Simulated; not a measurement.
Single points with r2SCAN, PAW, spin-restricted, at the geometries given.

Task: Rank them by band gap on the k mesh, smallest first (a metal counts as zero).
A.
ScCuO2 (500 eV, 9×9×3 mesh on the cell that ran, as a rule the primitive one, cold 0.2544 eV)
```cif
data_structure
_symmetry_space_group_name_H-M 'P6_3/mmc'
_symmetry_Int_Tables_number 194
_cell_length_a 3.2366
_cell_length_b 3.2366
_cell_length_c 11.4810
_cell_angle_alpha 90.000
_cell_angle_beta 90.000
_cell_angle_gamma 120.000
_cell_volume 104.16
loop_
_atom_site_label
_atom_site_type_symbol
_atom_site_symmetry_multiplicity
_atom_site_Wyckoff_symbol
_atom_site_fract_x
_atom_site_fract_y
_atom_site_fract_z
_atom_site_occupancy
Cu1 Cu 2 c 0.33333 0.66667 0.25000 1
Sc1 Sc 2 a 0.00000 0.00000 0.00000 1
O1 O 4 f 0.33333 0.66667 0.08941 1
```
B.
ScCl3 (500 eV, 5×5×5 mesh on the cell that ran, as a rule the primitive one, methfessel-paxton 0.259 eV)
```
Sc Cl
1.0
     3.17130    5.49285    0.00000
    -3.17130    5.49285    0.00000
     0.00000   -3.66190    5.97624
Sc Cl
2 6
Direct
  0.00000 0.00000 0.00000
  0.50000 0.50000 0.50000
  0.88090 0.25000 0.75000
  0.61910 0.88090 0.75000
  0.25000 0.61910 0.75000
  0.11910 0.75000 0.25000
  0.38090 0.11910 0.25000
  0.75000 0.38090 0.25000
```
C.
ZrRu (500 eV, 8×8×8 mesh on the cell that ran, as a rule the primitive one, methfessel-paxton 0.0142 eV)
Space group Pm-3m (No. 221). a = 3.234 Å, b = 3.234 Å, c = 3.234 Å, α = 90.00°, β = 90.00°, γ = 90.00°
```tsv
atom	site	symmetry	x	y	z
Ru	1a	m-3m	0.0000	0.0000	0.0000
Zr	1b	m-3m	0.5000	0.5000	0.5000
```

Result: C (metal), A (2.62 eV), B (3.58 eV).

Origins: ZrRu, a known structure type with other elements, at an estimated volume; ScCuO2, a database entry at a rescaled volume; ScCl3, a known structure type with other elements, at an estimated volume. Caveats for one or more cells: wide smearing.

Cost: 3 timed runs behind this (inputs of 2 to 8 atoms) took 9.8 to 78 s of wall time each, on one thread (processor not recorded). The program was a development build.
